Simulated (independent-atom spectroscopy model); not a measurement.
Peak areas are calculated for a homogeneous solid (computed cross sections, dipole angular factors, TPP-2M paths, tabulated binding energies of the elements, no chemical shifts). The TPP-2M gap parameter is set to 0, which shortens the paths if the solid is an insulator. At this photon energy non-dipole terms are ignored and TPP-2M is extrapolated. Listed are full shells bound by more than 14 eV, with kinetic energy above 150 eV and area above 1 % of the strongest (a doublet is listed only if both partners pass the cuts on binding and kinetic energy, and then whole if its stronger partner passes 1 %); Auger lines and the 2s levels of N, O and F are left out, and shallow levels are bands in real solids. Conditions: photon energy 2984.3 eV, 90° between source and analyser; density 8.185 g/cm³.

Q: Which composition gives this spectrum?

| binding energy (eV) | relative intensity |
| --- | --- |
| 23.8 | 9.7 |
| 26.9 | 7.2 |
| 58.3 | 7.4 |
| 63.7 | 3.9 |
| 92.6 | 10.2 |
| 97.0 | 4.5 |
| 119.0 | 4.8 |
| 157.0 | 29.4 |
| 159.3 | 4.4 |
| 162.3 | 23.5 |
| 368.3 | 23.1 |
| 374.0 | 16.3 |
| 440.1 | 67.6 |
| 464.0 | 48.1 |
| 532.0 | 26.3 |
| 573.0 | 39.1 |
| 603.8 | 20.4 |
| 678.8 | 42.7 |
| 719.0 | 18.6 |
| 805.2 | 17.7 |
| 939.0 | 14.1 |
| 2580.0 | 100.0 |
| 2688.0 | 55.8 |

In this model the signal per atom, relative to the largest, is 1.00 for the peak at 2580.0, 0.391 for the peak at 573.0, 0.0877 for the peak at 532.0.

A. AgBiO₂
B. Ag₂BiO₃
C. Ag₂Bi₂O₃
D. AgBiO₃

A: D. Assignments: 23.8 Bi 5d5/2, 26.9 Bi 5d3/2, 58.3 Ag 4p3/2, 63.7 Ag 4p1/2, 92.6 Bi 5p3/2, 97.0 Ag 4s, 119.0 Bi 5p1/2, 157.0 Bi 4f7/2, 159.3 Bi 5s, 162.3 Bi 4f5/2, 368.3 Ag 3d5/2, 374.0 Ag 3d3/2, 440.1 Bi 4d5/2, 464.0 Bi 4d3/2, 532.0 O 1s, 573.0 Ag 3p3/2, 603.8 Ag 3p1/2, 678.8 Bi 4p3/2, 719.0 Ag 3s, 805.2 Bi 4p1/2, 939.0 Bi 4s, 2580.0 Bi 3d5/2, 2688.0 Bi 3d3/2. Intensity over signal per atom gives Bi 100.0/1.00 ≈ 100, Ag 39.1/0.391 ≈ 100, O 26.3/0.0877 ≈ 300, in the ratio 1 : 1 : 3.
